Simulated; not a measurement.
# AlAgS2: an axial (c/a) deformation path

This session takes AlAgS2 and sets out to follow an axial (c/a) deformation at fixed volume.

Program: an electronic-structure code. Level of theory: DFT LDA, scalar-relativistic, plane waves, PAW. These are calculated values, not measurements.

## 1. The structure to begin with

Symmetry: P3m1, No. 156, trigonal system. Conventional cell: a = 3.500 Å, b = 3.500 Å, c = 6.840 Å, α = 90.00°, β = 90.00°, γ = 120.00°. Al (site symmetry 3m) is surrounded by 6 S at 2.39 Å. Ag (site symmetry 3m) is surrounded by 4 S at 2.46 to 2.73 Å. S (site symmetry 3m) is surrounded by 3 Al at 2.39 Å and 1 Ag at 2.46 Å. Around S (site symmetry 3m) lie 3 Al at 2.39 Å and 3 Ag at 2.73 Å.

As a file:

```
CELL_PARAMETERS angstrom
3.50000 0.00000 0.00000
-1.75000 3.03109 0.00000
0.00000 0.00000 6.84000
ATOMIC_POSITIONS crystal
Al 0.00000 0.00000 0.00000
Ag 0.33333 0.66667 0.54500
S 0.33333 0.66667 0.18600
S 0.66667 0.33333 0.81400
```

The cell is taken as given, not relaxed at this level.

## 2. The reference: the undisturbed cell on the scan's mesh

Input file input.yaml:

```yaml
crystal:
  lattice:
    - [3.5000004706, 0.0, 0.0]
    - [-1.7500002353, 3.0310893208, 0.0]
    - [0.0, 0.0, 6.84]
  atoms:
    - { symbol: Al, position: [0.0, 0.0, 0.0] }
    - { symbol: Ag, position: [0.3333333333, 0.6666666667, 0.545] }
    - { symbol: S, position: [0.3333333333, 0.6666666667, 0.186] }
    - { symbol: S, position: [0.6666666667, 0.3333333333, 0.814] }
basis:
  ecutwfc: 420
kpoints:
  mp_grid: { grid: [12, 12, 6] }
hamiltonian:
  xc: lda
scf:
  occupations: { method: gaussian, width: 0.05 }
output:
  forces: true
  stress: true
  eigenvalues: true
```

The log of the run, cut to the lines that bear on the results:

```text
Warning: RAYON_NUM_THREADS=1 ignored (pool sized by the plan → 1); use --threads N
[...]
Pseudopotentials: kind: paw
Pseudopotential: Al, paw, valence charge 3, recommended cutoff 420 eV (normal), Al.paw
Pseudopotential: Ag, paw, valence charge 19, recommended cutoff 420 eV (normal), Ag.paw
Pseudopotential: S, paw, valence charge 6, recommended cutoff 420 eV (normal), S.paw
Functional definition: SPW92
[...]
Crystal: 4 atoms, lattice volume = 72.564 Å³
Basis set: ecut = 420 eV, 1409 PW (Γ)
Bands: 21, of which v1, the nominal top of the filled ones, is band 17 counted from 1 (16 counted from 0)
Symmetry: 6 space group operations
Space group: P3m1 (ITA 156), of the structure as read, at distance tolerance 4.2e-5 Å
k-points: 100 of 864 (time reversal used)
[...]
SCF iter   1: F=—  HF=-9712.912341 eV  |F-HF|=—  |Δ(HF+E_count)|=         —  Δρ=8.60e-3  dr2=5.49e-2  ethr=1.77e-3  ⟨swp⟩=6.0  Hψ=10224  notcnv=0
[...]
SCF iter   7: F=-9712.895024 eV  HF=-9712.895024 eV  |F-HF|=1.78e-9  |Δ(HF+E_count)|=   2.22e-8  Δρ=3.06e-6  dr2=7.11e-9  ethr=2.94e-10  ⟨swp⟩=4.9  Hψ=8206  notcnv=0
[...]
SCF converged after 7 iterations
Free energy (F): -9712.895024 eV
[...]
E sigma→0 (E₀):  -9712.895024 eV
Fermi energy:    8.850865 eV
[...]
--- Forces (eV/Å), atoms counted from 1 ---
  atom   1  Al     0.00000000    -0.00000000     0.94050292
  atom   2  Ag    -0.00000000     0.00000000    -0.17273625
  atom   3  S      0.00000000     0.00000000     0.42999466
  atom   4  S      0.00000000    -0.00000000    -1.19775943
[...]
--- Stress (GPa, compression-positive) ---
       -2.238514       0.000000       0.000000
        0.000000      -2.238514       0.000000
        0.000000       0.000000      -4.080623
  P = ⅓ Tr σ = -2.8526 GPa (-28.526 kbar)
--- Band table (eV; the first three rows and the last of 100) ---
  k-point 0: bands = ["-82.3264", "-45.9343", "-45.8725", "-45.8725", "-6.0906", "-4.0903", "2.0792", "4.1382", "4.7471", "4.7471", "5.1084", "5.1084", "7.1469", "7.1469", "7.2342", "7.9517", "7.9517", "9.6508", "12.6944", "13.3209", "14.3245"]
[...]
```

Run time: 22 s. Hardware: 1 thread of an Arm CPU, shared host; peak memory 0.42 GiB.

The reference gives a free energy of -9712.8950 eV, pressure -2.85 GPa, largest force 1.198 eV/Å and gap on the mesh 1.60 eV.

## 3. Next: an axial (c/a) deformation path

At fixed volume and fractional coordinates, lengths along (0.000, 0.000, 1.000) are scaled against those across it; ρ is that ratio over its starting value.

## 4. ρ = 0.850

input.yaml: that of step 2 with these lines changed.

```diff
@@ -2,5 +2,5 @@
   lattice:
-    - [3.5000004706, 0.0, 0.0]
-    - [-1.7500002353, 3.0310893208, 0.0]
-    - [0.0, 0.0, 6.84]
+    - [3.6948356687, 0.0, 0.0]
+    - [-1.8474178344, 3.1998215519, 0.0]
+    - [0.0, 0.0, 6.1376490542]
   atoms:
```

The log of the run, cut to the lines that bear on the results:

```text
Warning: RAYON_NUM_THREADS=1 ignored (pool sized by the plan → 1); use --threads N
[...]
[... 5 set-up lines as earlier in the session ...]
[...]
Crystal: 4 atoms, lattice volume = 72.564 Å³
Basis set: ecut = 420 eV, 1401 PW (Γ)
Bands: 21, of which v1, the nominal top of the filled ones, is band 17 counted from 1 (16 counted from 0)
[... 2 set-up lines as earlier in the session ...]
k-points: 100 of 864 (time reversal used)
[...]
SCF iter   1: F=—  HF=-9712.514585 eV  |F-HF|=—  |Δ(HF+E_count)|=         —  Δρ=7.94e-3  dr2=4.52e-2  ethr=1.77e-3  ⟨swp⟩=6.0  Hψ=10319  notcnv=0
[...]
SCF iter   7: F=-9712.500305 eV  HF=-9712.500305 eV  |F-HF|=8.14e-9  |Δ(HF+E_count)|=   1.81e-8  Δρ=4.14e-6  dr2=1.51e-8  ethr=2.94e-10  ⟨swp⟩=4.9  Hψ=8295  notcnv=0
[...]
SCF converged after 7 iterations
Free energy (F): -9712.500305 eV
[...]
E sigma→0 (E₀):  -9712.500305 eV
Fermi energy:    9.052490 eV
[...]
--- Forces (eV/Å), atoms counted from 1 ---
  atom   1  Al     0.00000000    -0.00000000     0.81225482
  atom   2  Ag     0.00000000     0.00000000     1.61282128
  atom   3  S      0.00000000     0.00000000    -0.94839657
  atom   4  S      0.00000000    -0.00000000    -1.47667746
[...]
--- Stress (GPa, compression-positive) ---
       -5.752756       0.000000      -0.000000
        0.000000      -5.752756       0.000000
        0.000000       0.000000      12.541672
  P = ⅓ Tr σ = 0.3454 GPa (3.454 kbar)
--- Band table (eV; the first three rows and the last of 100) ---
  k-point 0: bands = ["-82.3241", "-46.0310", "-45.8321", "-45.8321", "-6.0287", "-3.7837", "2.3898", "4.0939", "4.4645", "4.4645", "4.9290", "4.9290", "6.5514", "6.5514", "7.5822", "7.5822", "7.9733", "9.9012", "12.2366", "13.5781", "13.7819"]
[...]
```

It took 24 s on 1 thread of an Arm CPU, shared host; peak memory 0.42 GiB.

## 5. At ρ = 1.200

input.yaml: that of step 4 with these lines changed.

```diff
@@ -2,5 +2,5 @@
   lattice:
-    - [3.6948356687, 0.0, 0.0]
-    - [-1.8474178344, 3.1998215519, 0.0]
-    - [0.0, 0.0, 6.1376490542]
+    - [3.2936265439, 0.0, 0.0]
+    - [-1.646813272, 2.8523642576, 0.0]
+    - [0.0, 0.0, 7.7240237251]
   atoms:
```

The log of the run, cut to the lines that bear on the results:

```text
Warning: RAYON_NUM_THREADS=1 ignored (pool sized by the plan → 1); use --threads N
[...]
[... 5 set-up lines as earlier in the session ...]
[...]
Crystal: 4 atoms, lattice volume = 72.564 Å³
Basis set: ecut = 420 eV, 1453 PW (Γ)
Bands: 21, of which v1, the nominal top of the filled ones, is band 17 counted from 1 (16 counted from 0)
[... 2 set-up lines as earlier in the session ...]
k-points: 100 of 864 (time reversal used)
[...]
SCF iter   1: F=—  HF=-9712.210463 eV  |F-HF|=—  |Δ(HF+E_count)|=         —  Δρ=8.88e-3  dr2=5.36e-2  ethr=1.77e-3  ⟨swp⟩=5.8  Hψ=10121  notcnv=0
[...]
SCF converged after 8 iterations
Free energy (F): -9712.194396 eV
[...]
E sigma→0 (E₀):  -9712.193738 eV
Entropy (-TS):   -0.001317 eV (-0.329 meV/atom)
Fermi energy:    8.804600 eV
[...]
--- Forces (eV/Å), atoms counted from 1 ---
  atom   1  Al     0.00000000     0.00000000     0.86313680
  atom   2  Ag     0.00000000     0.00000000    -0.24154560
  atom   3  S      0.00000000     0.00000000    -0.37660156
  atom   4  S      0.00000000    -0.00000000    -0.24501763
[...]
--- Stress (GPa, compression-positive) ---
        3.707353       0.000000      -0.000000
       -0.000000       3.707353       0.000000
       -0.000000       0.000000     -18.110891
  P = ⅓ Tr σ = -3.5654 GPa (-35.654 kbar)
--- Band table (eV; the first three rows and the last of 100) ---
  k-point 0: bands = ["-82.6845", "-46.2453", "-46.2453", "-46.2324", "-6.0538", "-4.4097", "1.6968", "3.8253", "4.5316", "4.5316", "5.0182", "5.0182", "6.0889", "8.0473", "8.1536", "8.1536", "8.8510", "8.8510", "13.8482", "14.6031", "15.4493"]
[...]
```

Wall time 22 s (1 thread of an Arm CPU, shared host); peak memory 0.42 GiB.

## 6. At ρ = 0.920

input.yaml: that of step 5 with these lines changed.

```diff
@@ -2,5 +2,5 @@
   lattice:
-    - [3.2936265439, 0.0, 0.0]
-    - [-1.646813272, 2.8523642576, 0.0]
-    - [0.0, 0.0, 7.7240237251]
+    - [3.5986435133, 0.0, 0.0]
+    - [-1.7993217567, 3.1165167017, 0.0]
+    - [0.0, 0.0, 6.4701545302]
   atoms:
```

The log of the run, cut to the lines that bear on the results:

```text
[...]
SCF converged after 7 iterations
Free energy (F): -9712.815181 eV
[...]
E sigma→0 (E₀):  -9712.815181 eV
Fermi energy:    8.965229 eV
[...]
--- Forces (eV/Å), atoms counted from 1 ---
  atom   1  Al     0.00000000    -0.00000000     0.87431707
  atom   2  Ag     0.00000000     0.00000000     0.45844346
  atom   3  S      0.00000000     0.00000000     0.08313350
  atom   4  S     -0.00000000    -0.00000000    -1.41589546
[...]
--- Stress (GPa, compression-positive) ---
       -4.287631       0.000000      -0.000000
        0.000000      -4.287631      -0.000000
        0.000000      -0.000000       3.927574
  P = ⅓ Tr σ = -1.5492 GPa (-15.492 kbar)
--- Band table (eV; the first three rows and the last of 100) ---
  k-point 0: bands = ["-82.2707", "-45.9218", "-45.8007", "-45.8007", "-6.0699", "-3.9353", "2.2466", "4.1490", "4.6590", "4.6590", "5.0702", "5.0702", "6.8080", "6.8080", "7.6828", "7.7120", "7.7120", "9.9559", "12.4299", "13.2314", "13.9903"]
[...]
```

It took 23 s on 1 thread of an Arm CPU, shared host; peak memory 0.42 GiB.

## 7. At ρ = 1.100

input.yaml: that of step 6 with these lines changed.

```diff
@@ -2,5 +2,5 @@
   lattice:
-    - [3.5986435133, 0.0, 0.0]
-    - [-1.7993217567, 3.1165167017, 0.0]
-    - [0.0, 0.0, 6.4701545302]
+    - [3.3905530274, 0.0, 0.0]
+    - [-1.6952765137, 2.9363050546, 0.0]
+    - [0.0, 0.0, 7.2887192995]
   atoms:
```

The log of the run, cut to the lines that bear on the results:

```text
Warning: RAYON_NUM_THREADS=1 ignored (pool sized by the plan → 1); use --threads N
[...]
[... 5 set-up lines as earlier in the session ...]
[...]
Crystal: 4 atoms, lattice volume = 72.564 Å³
Basis set: ecut = 420 eV, 1441 PW (Γ)
Bands: 21, of which v1, the nominal top of the filled ones, is band 17 counted from 1 (16 counted from 0)
[... 2 set-up lines as earlier in the session ...]
k-points: 100 of 864 (time reversal used)
[...]
SCF iter   1: F=—  HF=-9712.692590 eV  |F-HF|=—  |Δ(HF+E_count)|=         —  Δρ=8.80e-3  dr2=5.36e-2  ethr=1.77e-3  ⟨swp⟩=6.0  Hψ=10225  notcnv=0
[...]
SCF iter   7: F=-9712.675967 eV  HF=-9712.675967 eV  |F-HF|=1.31e-9  |Δ(HF+E_count)|=   1.17e-8  Δρ=2.48e-6  dr2=4.26e-9  ethr=2.94e-10  ⟨swp⟩=4.5  Hψ=7596  notcnv=0
[...]
SCF converged after 7 iterations
Free energy (F): -9712.675967 eV
[...]
E sigma→0 (E₀):  -9712.675967 eV
Fermi energy:    8.644168 eV
[...]
--- Forces (eV/Å), atoms counted from 1 ---
  atom   1  Al     0.00000000     0.00000000     1.01103388
  atom   2  Ag    -0.00000000     0.00000000    -0.38543917
  atom   3  S      0.00000000     0.00000000     0.16825572
  atom   4  S     -0.00000000    -0.00000000    -0.79385152
[...]
--- Stress (GPa, compression-positive) ---
        0.885855       0.000000       0.000000
        0.000000       0.885855       0.000000
        0.000000       0.000000     -12.548941
  P = ⅓ Tr σ = -3.5924 GPa (-35.924 kbar)
--- Band table (eV; the first three rows and the last of 100) ---
  k-point 0: bands = ["-82.5111", "-46.0836", "-46.0677", "-46.0677", "-6.0798", "-4.2413", "1.8778", "4.0060", "4.6700", "4.6700", "5.0565", "5.0565", "6.6370", "7.6204", "7.6204", "8.3921", "8.3921", "8.8827", "13.1774", "13.9339", "14.8562"]
[...]
```

It took 21 s on 1 thread of an Arm CPU, shared host; peak memory 0.42 GiB.

## 8. All points together

The scan, with free energies counted from the undisturbed cell:

```csv
ρ,ΔE (meV/atom),pressure (GPa),gap on the mesh (eV),space group
0.850,98.7,0.3,1.32,P3m1
0.920,20.0,-1.5,1.63,P3m1
1.000,0.0,-2.9,1.60,P3m1
1.100,54.8,-3.6,0.49,P3m1
1.200,175.2,-3.6,0.00,P3m1
```

Where the gap reads zero, the mesh chosen for the insulator is on the coarse side.

## 9. Outcome

```
     quantity                        value
highest point  175.2 meV/atom at ρ = 1.200
```

No sampled point lies below the undisturbed cell. No sampled point inside the path is a dip, apart from those named. The gap on the mesh, 1.60 eV at the start, reads zero at ρ = 1.200.
